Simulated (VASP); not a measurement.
Al2O3 in VASP: convergence with ENCUT

Input of the first run (ENCUT 200 eV); the others differ in this setting and in those tied to it:

The input INCAR:

```
SYSTEM = Al2O3
  PREC = Accurate
  ENCUT = 200
  EDIFF = 1E-6
  ISMEAR = 0
  SIGMA = 0.02
  LREAL = .False.
  LASPH = .True.
  NELM = 60
  ALGO = Fast
  ISIF = 2
  LWAVE = .False.
  LCHARG = .False.
  GGA = PS
```

Contents of KPOINTS:

```
regular mesh
0
Gamma
  5 5 5
  0 0 0
```

Contents of POSCAR:

```
Al2O3
1.0
    2.3988000139      1.3849478338      4.4627087000
   -2.3988000139      1.3849478338      4.4627087000
    0.0000000000     -2.7698956675      4.4627087000
Al O
4 6
Direct
    0.6977970000      0.6897110000      0.6929920000
    0.3041710000      0.3079640000      0.3100300000
    0.4983800000      0.5018910000      0.5030280000
    0.0043190000     -0.0033330000      0.0017130000
    0.1089580000      0.3958010000      0.7203410000
    0.2745900000      0.8891070000      0.6082430000
    0.6035910000      0.2800320000      0.8897600000
    0.3995270000      0.7129630000      0.1114180000
    0.7182570000      0.1096000000      0.3999930000
    0.8955940000      0.6034960000      0.2749640000
```

Potentials or basis: VASP PAW PBE potentials, release 64 (Al, O_s).

Launch:

```console
$ cat potpaw_PBE.64/Al/POTCAR potpaw_PBE.64/O_s/POTCAR > POTCAR
$ mpirun -np 1 vasp_std > vasp.out
```

The cell isn't the ideal one: atoms moved at random, drawn with an rms of 0.02 Å.

The cell comes from a database or a generator and needn't be the stable form of this composition.

Hardware: 1 thread of Intel(R) Xeon(R) Platinum 8488C (Sapphire Rapids), on a shared host.

```csv
ENCUT,"energy less the tightest run, at zero smearing (meV/atom)",largest force (eV/Å),gap on the mesh (eV),SCF cycles,CPU time (s),peak memory (GiB)
200 eV,1.44,0.608,5.946,14,26,0.15
250 eV,-24.47,0.597,5.938,16,74,0.17
300 eV,-0.04,0.601,5.919,17,120,0.19
350 eV,0.00,0.600,5.914,18,94,0.21
```

Against the tightest run, the energy stays within 1 meV/atom from 300 eV on; the largest force stays within 0.005 eV/Å from 250 eV on; the gap on the mesh stays within 0.01 eV from 300 eV on. The tightest run that finished is the yardstick and may itself not be fully converged.

Caveat, for the tightest run too: the PAW data sets were made with another functional, which shifts forces and pressure a little; an odd mesh through Γ misses points on the zone boundary, where band edges often lie.
